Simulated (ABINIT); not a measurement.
# ZrPbO3 (Pm-3m) in ABINIT: single point with PBE

Aim: the single point of ZrPbO3 with PBE.

Program: ABINIT 10.8.3 (patched build). These are calculated values, not measurements. Logs are shortened: lines on timing, memory, paths and dates and some standing lists are left out, and cuts for length are marked. The log counts tension as positive stress, the text compression.

**1. Starting point**

The structure is cubic, space group Pm-3m (No. 221). Conventional cell: a = 4.209 Å, b = 4.209 Å, c = 4.209 Å, α = 90.00°, β = 90.00°, γ = 90.00°. Pb (site symmetry m-3m) is surrounded by 12 O at 2.98 Å. Zr (site symmetry m-3m) is surrounded by 6 O at 2.10 Å. O (site symmetry 4/mmm) is surrounded by 2 Zr at 2.10 Å.

The cell is a database's computed one.

**2. Single point, PBE, spin-orbit coupling, no magnetisation**

File run.abi:

```
# Pseudopotentials
pp_dirpath "./"
pseudos "Pb.GGA_PBE-JTH.xml, Zr.GGA_PBE-JTH.xml, O.GGA_PBE-JTH.xml"

# Structure
acell 7.9537306469 7.9537306469 7.9537306469
rprim
     1.0000000000     0.0000000000     0.0000000000
     0.0000000000     1.0000000000     0.0000000000
     0.0000000000     0.0000000000     1.0000000000
ntypat 3
znucl 82 40 8
natom 5
typat 1 2 3 3 3
xred
     0.5000000000     0.5000000000     0.5000000000
     0.0000000000     0.0000000000     0.0000000000
     0.0000000000     0.5000000000     0.0000000000
     0.0000000000     0.0000000000     0.5000000000
     0.5000000000     0.0000000000     0.0000000000

# Plane-wave basis
ecut 517.016339 eV
pawecutdg 38.0

# k points
kptopt 4
ngkpt 4 4 4
nshiftk 1
shiftk 0.0 0.0 0.0

# Exchange and correlation
ixc 11

# Bands and occupations
nband 54
occopt 3
tsmear 0.00183747

# Spin
nspinor 2
nspden 1
pawspnorb 1

# SCF cycle
nstep 100
tolvrs 1.0e-9

# Output
iomode 3
prtwf 0
prtden 0
prteig 0
prtebands 0
enunit 2
prtvol 2
```

Potentials or basis: JTH PAW PBE v2.0.

Launch:

```bash
abinit run.abi > log 2>&1
```

run.abo:

```text
.Version 10.8.3 of ABINIT
 Symmetries : space group P4 3 2 (#207); Bravais cP (primitive cubic)
================================================================================
 Values of the parameters that define the memory need of the present run
     intxc =       0    ionmov =       0      iscf =      17    lmnmax =      18
     lnmax =       6     mgfft =      32  mpssoang =       3    mqgrid =    3001
     natom =       5  nloc_mem =       2    nspden =       1   nspinor =       2
    nsppol =       1      nsym =      24    n1xccc =       1    ntypat =       3
    occopt =       3   xclevel =       2
       mpw =        2012          nfft =       32768          nkpt =          10
 PAW method is used; the additional fine FFT grid is defined by:
   mgfftf=        48    nfftf =    110592
================================================================================
================================================================================

--------------------------------------------------------------------------------
------------- Echo of variables that govern the present computation ------------
--------------------------------------------------------------------------------
 -outvars: echo values of preprocessed input variables --------
            acell      7.9537306469E+00  7.9537306469E+00  7.9537306469E+00 Bohr
              amu      2.07200000E+02  9.12240000E+01  1.59994000E+01
             ecut      1.90000000E+01 Hartree
           enunit           2
              ixc          11
           kptopt           4
         kptrlatt        4    0    0      0    4    0      0    0    4
          kptrlen      3.18149226E+01
            natom           5
            nband          54
            ngfft          32      32      32
          ngfftdg          48      48      48
             nkpt          10
          nspinor           2
            nstep         100
             nsym          24
           ntypat           3
           occopt           3
        pawcpxocc           2
        pawecutdg      3.80000000E+01 Hartree
        pawspnorb           1
         pawxcdev           0
           prtden           0
        prtebands           0
           prteig           0
           prtvol           2
            prtwf           0
          spgroup         207
           tolvrs      1.00000000E-09
           tsmear      1.83747000E-03 Hartree
            typat      1  2  3  3  3
           useylm           1
           xangst      2.1044664986E+00  2.1044664986E+00  2.1044664986E+00
                       0.0000000000E+00  0.0000000000E+00  0.0000000000E+00
                       0.0000000000E+00  2.1044664986E+00  0.0000000000E+00
                       0.0000000000E+00  0.0000000000E+00  2.1044664986E+00
                       2.1044664986E+00  0.0000000000E+00  0.0000000000E+00
            xcart      3.9768653235E+00  3.9768653235E+00  3.9768653235E+00
                       0.0000000000E+00  0.0000000000E+00  0.0000000000E+00
                       0.0000000000E+00  3.9768653235E+00  0.0000000000E+00
                       0.0000000000E+00  0.0000000000E+00  3.9768653235E+00
                       3.9768653235E+00  0.0000000000E+00  0.0000000000E+00
             xred      5.0000000000E-01  5.0000000000E-01  5.0000000000E-01
                       0.0000000000E+00  0.0000000000E+00  0.0000000000E+00
                       0.0000000000E+00  5.0000000000E-01  0.0000000000E+00
                       0.0000000000E+00  0.0000000000E+00  5.0000000000E-01
                       5.0000000000E-01  0.0000000000E+00  0.0000000000E+00
            znucl       82.00000   40.00000    8.00000

================================================================================

 chkinp: Checking input parameters for consistency.

================================================================================
== DATASET  1 ==================================================================

--- !DatasetInfo
iteration_state: {dtset: 1, }
dimensions: {natom: 5, nkpt: 10, mband: 54, nsppol: 1, nspinor: 2, nspden: 1, mpw: 2012, }
[... 400 lines left out ...]
  -1.51566   -1.51566   -0.76014   -0.76014   -0.70099   -0.70099   -0.70099   -0.70099
  -0.41900   -0.41900   -0.41900   -0.41900   -0.35308   -0.35308   -0.34153   -0.34153
  -0.34153   -0.34153   -0.31742   -0.31742   -0.31742   -0.31742   -0.31449   -0.31449
  -0.00109   -0.00109    0.05493    0.05493    0.06354    0.06354    0.06354    0.06354
   0.08097    0.08097    0.08097    0.08097    0.09097    0.09097    0.21758    0.21758
   0.21823    0.21823    0.21823    0.21823    0.37223    0.37223    0.43809    0.43809
   0.43810    0.43810    0.47012    0.47012    0.47168    0.47358
      occupation numbers for kpt#  10
   1.00000    1.00000    1.00000    1.00000    1.00000    1.00000    1.00000    1.00000
   1.00000    1.00000    1.00000    1.00000    1.00000    1.00000    1.00000    1.00000
   1.00000    1.00000    1.00000    1.00000    1.00000    1.00000    1.00000    1.00000
   1.00000    1.00000    1.00000    1.00000    1.00000    1.00000    1.00000    1.00000
   1.00000    1.00000    1.00000    1.00000    1.00000    1.00000    1.00000    1.00000
   1.00000    1.00000    1.00000    1.00000    0.00000    0.00000    0.00000    0.00000
   0.00000    0.00000    0.00000    0.00000    0.00000    0.00000
 Fermi (or HOMO) energy (eV) =   6.97701   Average Vxc (eV)= -10.45851
 Eigenvalues (   eV  ) for nkpt=  10  k points:
 kpt#   1, nband= 54, wtk=  0.01563, kpt=  0.0000  0.0000  0.0000 (reduced coord)
 -41.25256  -41.25256  -20.51743  -20.51743  -18.82538  -18.82538  -18.82538  -18.82538
 -11.40698  -11.40698  -11.40698  -11.40698  -10.71016  -10.71016  -10.17357  -10.17357
 -10.17357  -10.17357   -8.79123   -8.79123   -8.76487   -8.76487   -8.76487   -8.76487
  -0.31137   -0.31137    3.29097    3.29097    3.61358    3.61358    3.61358    3.61358
   5.00558    5.00558    5.00558    5.00558    5.02118    5.02118    5.37964    5.37964
   5.53259    5.53259    5.53259    5.53259    9.53384    9.53384    9.53384    9.53384
   9.62771    9.62771   10.56777   10.56777   12.92314   12.98663
 kpt#   2, nband= 54, wtk=  0.09375, kpt=  0.2500  0.0000  0.0000 (reduced coord)
 -41.25099  -41.25099  -20.54789  -20.54789  -18.91402  -18.91402  -18.82245  -18.82245
 -11.39704  -11.39704  -11.39529  -11.39529  -10.54332  -10.54332  -10.16017  -10.16017
  -9.84035   -9.84035   -8.80037   -8.80037   -8.79292   -8.79292   -8.75191   -8.75191
  -0.67910   -0.67910    3.25230    3.25230    3.50431    3.50431    3.65399    3.65399
   4.65639    4.65639    4.68717    4.68717    4.89627    4.89627    4.92909    4.92909
   5.39360    5.39360    5.48684    5.48684    9.43346    9.43346    9.58493    9.58493
  10.45276   10.45277   10.51392   10.51392   11.55927   11.56762
 kpt#   3, nband= 54, wtk=  0.04688, kpt=  0.5000  0.0000  0.0000 (reduced coord)
[... 48 lines left out ...]
 -41.24469  -41.24469  -20.65872  -20.65872  -19.07808  -19.07808  -18.98992  -18.98992
 -11.40888  -11.40888  -11.39364  -11.39364   -9.87463   -9.87463   -9.41228   -9.41228
  -9.27138   -9.27138   -8.72132   -8.72132   -8.70622   -8.70622   -8.65431   -8.65431
  -0.80661   -0.80661    2.17840    2.17840    2.19646    2.19646    2.33773    2.33773
   2.36321    2.36321    3.06859    3.06859    3.57991    3.57991    5.43342    5.43342
   5.44089    5.44089    5.94346    5.94346    9.49552    9.49552   10.98091   10.98093
  11.30849   11.30866   12.20666   12.21852   12.22421   12.39219
 kpt#  10, nband= 54, wtk=  0.01563, kpt=  0.5000  0.5000  0.5000 (reduced coord)
 -41.24312  -41.24312  -20.68445  -20.68445  -19.07478  -19.07478  -19.07478  -19.07478
 -11.40148  -11.40148  -11.40148  -11.40148   -9.60789   -9.60789   -9.29342   -9.29342
  -9.29342   -9.29342   -8.63755   -8.63755   -8.63755   -8.63755   -8.55769   -8.55769
  -0.02978   -0.02978    1.49474    1.49474    1.72900    1.72900    1.72900    1.72900
   2.20334    2.20334    2.20334    2.20334    2.47533    2.47533    5.92060    5.92060
   5.93837    5.93837    5.93837    5.93837   10.12890   10.12890   11.92094   11.92094
  11.92136   11.92137   12.79268   12.79268   12.83514   12.88690
 Total charge density [el/Bohr^3]
)     Maximum=    1.9717E+00  at reduced coord.    0.5000    0.5000    0.5000
)Next maximum=    1.9166E+00  at reduced coord.    0.5000    0.5000    0.5208
)     Minimum=    4.5718E-03  at reduced coord.    0.5000    0.5000    0.0000
)Next minimum=    4.5718E-03  at reduced coord.    0.5000    0.0000    0.5000
   Integrated=    4.4000E+01

--- !EnergyTerms
iteration_state     : {dtset: 1, }
comment             : Components of total free energy in Hartree
kinetic             :  3.98852650759223E+01
hartree             :  3.67567992169395E+01
xc                  : -1.81685441309830E+01
Ewald energy        : -1.25816305833964E+02
psp_core            :  4.62765166186642E+00
local_psp           : -1.31295424639230E+02
PAW spherical_terms :  3.66194142800738E+01
internal            : -1.57391144369374E+02
'-kT*entropy'       : -3.14817284326671E-11
total_energy        : -1.57391144369406E+02
total_energy_eV     : -4.28283122113286E+03
...

--- !EnergyTermsDC
iteration_state     : {dtset: 1, }
comment             : '"Double-counting" decomposition of free energy'
band_energy         : -1.04672270022650E+01
Ewald energy        : -1.25816305833964E+02
psp_core            :  4.62765166186642E+00
xc_dc               : -3.30195020436579E+01
PAW spherical_terms :  7.28423893231371E+00
internal            : -1.57391144285707E+02
'-kT*entropy'       : -3.14817284326671E-11
total_energy_dc     : -1.57391144285738E+02
total_energy_dc_eV  : -4.28283121885615E+03
...

--- !EnergyTermsWithPAWCore
iteration_state     : {dtset: 1, }
comment             : 'Components of total free energy, including PAW core contributions'
Total energy        : -2.47068496642702E+04
Total energy DC     : -2.47068496641865E+04
Total energy (eV)   : -6.72307629135842E+05
Total energy DC (eV): -6.72307629133565E+05
...

 Cartesian components of stress tensor (hartree/bohr^3)
  sigma(1 1)=  1.17775177E-04  sigma(3 2)=  0.00000000E+00
  sigma(2 2)=  1.17775177E-04  sigma(3 1)=  0.00000000E+00
  sigma(3 3)=  1.17775177E-04  sigma(2 1)=  0.00000000E+00

-Cartesian components of stress tensor (GPa)         [Pressure= -3.4651E+00 GPa]
- sigma(1 1)=  3.46506533E+00  sigma(3 2)=  0.00000000E+00
- sigma(2 2)=  3.46506533E+00  sigma(3 1)=  0.00000000E+00
- sigma(3 3)=  3.46506533E+00  sigma(2 1)=  0.00000000E+00

== END DATASET(S) ==============================================================
================================================================================

 -outvars: echo values of variables after computation  --------
            acell      7.9537306469E+00  7.9537306469E+00  7.9537306469E+00 Bohr
           etotal     -1.5739114429E+02
            fcart     -0.0000000000E+00 -0.0000000000E+00 -0.0000000000E+00
                      -0.0000000000E+00 -0.0000000000E+00 -0.0000000000E+00
                      -0.0000000000E+00 -0.0000000000E+00 -0.0000000000E+00
                      -0.0000000000E+00 -0.0000000000E+00 -0.0000000000E+00
                      -0.0000000000E+00 -0.0000000000E+00 -0.0000000000E+00
           strten      1.1777517665E-04  1.1777517665E-04  1.1777517665E-04
                       0.0000000000E+00  0.0000000000E+00  0.0000000000E+00
           xangst      2.1044664986E+00  2.1044664986E+00  2.1044664986E+00
                       0.0000000000E+00  0.0000000000E+00  0.0000000000E+00
                       0.0000000000E+00  2.1044664986E+00  0.0000000000E+00
                       0.0000000000E+00  0.0000000000E+00  2.1044664986E+00
                       2.1044664986E+00  0.0000000000E+00  0.0000000000E+00
             xred      5.0000000000E-01  5.0000000000E-01  5.0000000000E-01
                       0.0000000000E+00  0.0000000000E+00  0.0000000000E+00
                       0.0000000000E+00  5.0000000000E-01  0.0000000000E+00
                       0.0000000000E+00  0.0000000000E+00  5.0000000000E-01
                       5.0000000000E-01  0.0000000000E+00  0.0000000000E+00
 Calculation completed.
```

Run time: 3.1 min. Hardware: 1 thread of Intel Xeon at 2.70GHz, shared host; peak memory 0.16 GiB.

What came out:

```
Free energy                                           : -4282.8312 eV
Band gap on the k mesh                                : 1.99 eV, indirect (least direct gap 2.12 eV)
Valence electrons inside the program's atomic spheres : Pb 11.24; Zr 8.95; O 4.51
```

Caveat: the cutoff is too short for stress, so the log's stress isn't used.
